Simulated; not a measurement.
## Ti$_{2}$H$_{2}$Pd: what symmetry allows forces and stress to be

```
Ti H Pd
1.0
    -1.47853    1.47853    5.91737
     1.47853   -1.47853    5.91737
     1.47853    1.47853   -5.91737
Ti H Pd
2 2 1
Direct
  0.64096 0.64096 0.00000
  0.35904 0.35904 0.00000
  0.18890 0.18890 0.00000
  0.81110 0.81110 0.00000
  0.00000 0.00000 0.00000
```

These are results of DFT PBE, scalar-relativistic, plane waves, PAW, not measurements.

Plane waves to 420 eV, a k mesh through Γ of 18×18×18 on the computed 5-atom cell and Gaussian smearing (0.10 eV); no spin polarisation.

This distorted cell has space group I4/mmm, with 16 operations.

**Question.** Without a calculation: in which directions can each atom feel a force?

**Answer.** A force must be left unchanged by every operation that keeps its atom in place, so it lies in the space that those operations leave fixed. Atoms that the group maps onto each other feel forces of one size.
```json
{"atom": "Ti1", "site symmetry": "4mm", "operations at the site": "8", "equivalent to atom": "1", "allowed force (Cartesian)": "along (0.00, 0.00, 1.00)"}
{"atom": "Ti2", "site symmetry": "4mm", "operations at the site": "8", "equivalent to atom": "1", "allowed force (Cartesian)": "along (0.00, 0.00, 1.00)"}
{"atom": "H3", "site symmetry": "4mm", "operations at the site": "8", "equivalent to atom": "3", "allowed force (Cartesian)": "along (0.00, 0.00, 1.00)"}
{"atom": "H4", "site symmetry": "4mm", "operations at the site": "8", "equivalent to atom": "3", "allowed force (Cartesian)": "along (0.00, 0.00, 1.00)"}
{"atom": "Pd5", "site symmetry": "4/mmm", "operations at the site": "16", "equivalent to atom": "5", "allowed force (Cartesian)": "none"}
```

That leaves 2 independent force components of 15. A relaxation in this cell that keeps the symmetry moves the atoms in these directions alone.

**Question.** And the stress tensor?

**Answer.** It must be invariant under the point group, which leaves 2 independent components: yz, xz, xy vanish; xx = yy.

**Question.** Do the computed values obey this?

**Answer.** Yes. Forces (eV/Å):
```
Ti1  0.000  0.000  2.366
Ti2  0.000  0.000 -2.366
H3   0.000  0.000 -0.034
H4   0.000  0.000  0.034
Pd5  0.000  0.000  0.000
```

Stress (GPa, compression positive, xx yy zz yz xz xy): -0.06 -0.06 9.23 0.00 0.00 0.00. The program imposes the same operations on density, forces and stress, so this confirms the analysis and is no independent test of the calculation.

Timing: the PBE single point behind this (5 atoms in its input) needed 23 s on one thread (processor not recorded). The program was a development build.
